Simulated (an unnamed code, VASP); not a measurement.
Nb2N in VASP and in the unnamed code

INCAR

```
SYSTEM = Nb2N
PREC = Accurate
ENCUT = 520
EDIFF = 1E-7
ISMEAR = 0
SIGMA = 0.1
LREAL = .FALSE.
LASPH = .TRUE.
NELM = 80
ALGO = Normal
ISIF = 2
LWAVE = .FALSE.
LCHARG = .TRUE.
GGA = PE
LELF = .TRUE.
LVHAR = .TRUE.
NBANDS = 22
```

File KPOINTS:

```
Automatic mesh
0
G
  6 6 4
  0 0 0
```

The input POSCAR:

```
Nb2N
1.0
    3.1574200603      0.0000000000      0.0000000000
   -1.5787100301      2.7344059826      0.0000000000
    0.0000000000      0.0000000000      4.8566930000
Nb N
2 1
Direct
    0.6666666700      0.3333333300      0.2524200000
    0.3333333300      0.6666666700      0.7475800000
    0.0000000000      0.0000000000      0.5000000000
```

Input for the unnamed code:

```yaml
crystal:
  lattice:
    - [3.1574200603, 0.0, 0.0]
    - [-1.5787100301, 2.7344059826, 0.0]
    - [0.0, 0.0, 4.856693]
  atoms:
    - { symbol: Nb, position: [0.66666667, 0.33333333, 0.25242] }
    - { symbol: Nb, position: [0.33333333, 0.66666667, 0.74758] }
    - { symbol: "N", position: [0.0, 0.0, 0.5] }
basis:
  ecutwfc: 420
kpoints:
  mp_grid: { grid: [6, 6, 4] }
hamiltonian:
  xc: pbe
scf:
  occupations: { method: gaussian, width: 0.1 }
output:
  forces: true
  stress: true
  eigenvalues: true
```

The cell comes from a database or a generator and needn't be the stable form of this composition.

Alike in both runs: task single point; functional PBE; k mesh 6 × 6 × 4; occupations gaussian, width 0.1 eV; no spin polarisation.

|  | VASP | unnamed code |
| --- | --- | --- |
| version | VASP 6.6.1 | unnamed code |
| potentials or method | VASP PAW PBE potentials, release 64 (Nb_sv, N) | scalar-relativistic, plane waves, PAW |
| plane-wave cutoff (eV) | 520 | 420 |
| valence electrons in the cell | 31 | 31 |

```tsv
	VASP	unnamed code	unnamed code less VASP
gap on the k mesh at the Fermi level (eV)	none	none	-
pressure (GPa)	-3.7	-3.3	+0.45
largest component of the traceless stress (GPa)	0.42	0.40	-0.015
rms of the force components (eV/Å)	0.159	0.156	-0.0028
```

Atom by atom the forces differ by 0.003 eV/Å (rms over components). A gap of «none» marks a metal or a gap that the smearing closes. With one functional, cell and mesh, what is left measures potentials, basis and numerics.

Caveats: the k mesh is coarse (spacing up to 0.38 Å⁻¹), so the values aren't converged.

Run times:

- unnamed code: 1.1 s of wall time on 1 thread (processor not recorded), started by `dft run input.yaml --threads 1 --pin off --max-ram 1331MiB --backend cpu --events-out ev --progress --plain --runs-dir out`.

Each time is that of a single run on a host shared with other jobs, which can slow it. A run may also have computed things that aren't shown. The unnamed code was a development build.
